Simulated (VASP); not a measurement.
## CdI2: band structure with PBE

Crystal: CdI2.

```
CELL_PARAMETERS angstrom
4.24400 0.00000 0.00000
-2.12200 3.67541 0.00000
0.00000 0.00000 6.85900
ATOMIC_POSITIONS crystal
I 0.66667 0.33333 0.75080
I 0.33333 0.66667 0.24920
Cd 0.00000 0.00000 0.00000
```

| Item | Value |
| --- | --- |
| Program | VASP 6.6.1 |
| Task | band structure |
| Functional | PBE |
| Potentials or basis | VASP PAW PBE potentials, release 64 (I, Cd) |
| Cutoff | 520 eV |
| k mesh | 6 × 6 × 4 |
| Occupations | gaussian, width 0.02 eV |
| Spin | spin-orbit coupling, no magnetisation |
| Ladder | free |
| Further INCAR settings | ALGO = Fast; EDIFF = 1e-06; NBANDS = 39 |

* Pressure: 2.1 GPa
* Largest force: 0.162 eV/Å
* Valence electrons inside the program's atomic spheres: I 4.30; Cd 10.21

Forces on the atoms (eV/Å):
```
I    0.000  0.000 -0.162
I    0.000  0.000  0.162
Cd   0.000  0.000  0.000
```

It took 4 min on 2 MPI ranks on Intel(R) Xeon(R) 6975P-C (Granite Rapids), on a shared host, peak memory 0.55 GiB a rank.

Caveat: this functional lacks dispersion, which binds the layers, so the pressure and a relaxed spacing across them are unreliable.
